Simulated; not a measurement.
Runs of the program on AlIr. The structure is cubic, space group Pm-3m (No. 221). Conventional cell: a = 2.995 Å, b = 2.995 Å, c = 2.995 Å, α = 90.00°, β = 90.00°, γ = 90.00°. Ir (site symmetry m-3m) is surrounded by 8 Al at 2.59 Å. Around Al (site symmetry m-3m) lie 8 Ir at 2.59 Å. The cell comes from a database or a generator and needn't be the stable form of this composition.

```csv
task,level,cell,k mesh,cutoff (eV),target pressure (GPa),points for each segment of the path,gap on the mesh (eV),pressure (GPa)
relaxation of cell and atoms,PBE,relaxed to 5 GPa,9 × 9 × 9,420,5,-,none,5.0
single point,PBE,as given,9 × 9 × 9,420,-,-,none,4.9
relaxation of cell and atoms,PBE,relaxed to 20 GPa,9 × 9 × 9,420,20,-,none,20.0
relaxation of cell and atoms,PBE,relaxed to 30 GPa,9 × 9 × 9,420,30,-,none,30.0
band structure,r2SCAN,as given,7 × 7 × 7,500,-,14,none,(a)
```

Alike in all rows: potentials or basis built-in PAW; no spin polarisation; smearing fermi-dirac 0.05 eV.

Question: Fill in the values left out.

Answer: (a) -0.6.

Caveats: the plane-wave basis is chosen anew once the cell has moved, so the energies of steps on either side of that aren't comparable (some runs); spin-orbit coupling is left out, which moves the levels of the heavy elements (some runs); the PAW data sets come from PBE, with cores solved anew for the run's functional, which leaves a small shift of forces and pressure (some runs).

A k mesh can miss the band edges, and the runs leave out spin-orbit coupling on Ir.

A gap of «none» marks a metal or a gap under the smearing width.

Wall time of the runs with 2 atoms in the input: PBE single point, 0.47 s; r2SCAN band structure, 1.8 s; PBE cell relaxation (3 runs), 2 to 2.8 s each. They ran on 2 threads of Arm Neoverse V2. Launch command: `dft run input.yaml --threads 2 --pin off --max-ram 5632MiB --backend cpu --events-out ev --progress --plain --runs-dir out`. The times give a sense of scale, and aren't a controlled comparison. The hosts were shared, so the times are rough. The program was a development build.
